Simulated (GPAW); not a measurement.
The system is CuI (Marshite).

```
I Cu
1.0
     0.00000    3.03150    3.03150
     3.03150    0.00000    3.03150
     3.03150    3.03150    0.00000
I Cu
1 1
Direct
  0.00000 0.00000 0.00000
  0.75000 0.75000 0.75000
```

| Item | Value |
| --- | --- |
| Program | GPAW 26.7.0 |
| Task | relaxation of cell and atoms |
| Functional | revPBE |
| Potentials or basis | the program's PAW data sets (release 1.2.1) made for this functional |
| Cutoff | 600 eV |
| Basis | pw |
| k mesh | 8 × 8 × 8 |
| Occupations | fermi-dirac, width 0.05 eV |
| Spin | no spin polarisation |

At the start: pressure 2.4 GPa; volume 27.86 Å³/atom.

How do energy, volume and symmetry change on relaxing?

Over 3 steps the energy falls by 13.5 meV/atom and the volume is 29.53 Å³/atom (+6.0 %); space group F-43m (No. 216, to 0.05 Å).

The path:
| step | energy change (eV) | largest force (eV/Å) | pressure (GPa) | volume (Å³) |
| --- | --- | --- | --- | --- |
| 1 | 0.0000 | 0.0000 | 2.44 | 55.72 |
| 2 | -0.0073 | 0.0000 | 2.04 | 56.23 |
| 3 | -0.0271 | 0.0000 | 0.17 | 59.06 |

Final structure:
```yaml
crystal:
  lattice:
    - [0.00000, 3.09096, 3.09096]
    - [3.09096, 0.00000, 3.09096]
    - [3.09096, 3.09096, 0.00000]
  atoms:
    - { symbol: I, position: [0.00000, 0.00000, 0.00000] }
    - { symbol: Cu, position: [0.75000, 0.75000, 0.75000] }
```

Caveat: with this Cu data set, volumes or pressures lay over 1.5 % or 2 GPa off other programs in two to four cells of ten; the real-space grid changes only in steps as the cell moves.

The revPBE cell relaxation behind this (2 atoms in its input) took 37 s (wall time) on one thread of Intel Xeon Platinum 8375C (Ice Lake). The host was shared with other jobs, which can slow a run.
